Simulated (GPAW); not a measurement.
Input of a GPAW 26.7.0 run:

Contents of run.py:

```python
from ase import Atoms
from ase.calculators.mixing import SumCalculator
from ase.filters import FrechetCellFilter
from ase.io import write
from ase.optimize import BFGS
from dftd3.ase import DFTD3
from gpaw import GPAW, PW, setup_paths

setup_paths.insert(0, '.')

atoms = Atoms(['Al', 'Al', 'Al', 'Al'],
              cell=[[2.8270770242, 0.0, 0.0],
                    [-1.4135385121, 2.4483205214, 0.0],
                    [0.0, 0.0, 9.18599307]],
              scaled_positions=[[0.6666666667, 0.3333333333, 0.75],
                                [0.0, 0.0, 0.5],
                                [0.3333333333, 0.6666666667, 0.25],
                                [0.0, 0.0, 0.0]],
              pbc=True)

calc = GPAW(mode=PW(600),
            xc='PBEsol',
            kpts={'size': (9, 9, 3), 'gamma': True},
            occupations={'name': 'fermi-dirac', 'width': 0.05},
            nbands=16,
            convergence={'density': 1e-05, 'forces': 0.0001},
            maxiter=150,
            txt='gpaw.txt')
atoms.calc = SumCalculator([calc, DFTD3(method='pbesol', damping='d3zero')])
opt = BFGS(FrechetCellFilter(atoms), trajectory='relax.traj', logfile='-')
done = opt.run(fmax=0.02, steps=60)
calc.write('gs.gpw')
write('result.traj', atoms)
print('Converged:', done)
print('Cell:', atoms.cell.cellpar().round(4))
print('Volume:', round(atoms.get_volume(), 4))
print(atoms.get_scaled_positions().round(5))
```

Potentials or basis: PAW data sets generated in the run's folder for this functional, pw.

Run with:

```sh
$ gpaw-setup -f PBEsol Al
$ OMP_NUM_THREADS=1 python run.py
```

(1) Predict the space group after relaxing (to 0.05 Å).

(2) Predict the relaxed volume.

(3) What does it give for the band gap on the k mesh?

## Answers

(1) P6_3/mmc (No. 194).

(2) 15.92 Å³/atom.

(3) none (metal or under the smearing width).

Caveat: the real-space grid changes only in steps as the cell moves; pairwise dispersion overbinds metals, which lowers pressure and volume.

Time and hardware: the PBEsol+D3 cell relaxation behind this (4 atoms in its input) needed 42 s (wall time) on one thread of Intel Xeon Platinum 8488C (Sapphire Rapids). The host was shared, so the time is rough.
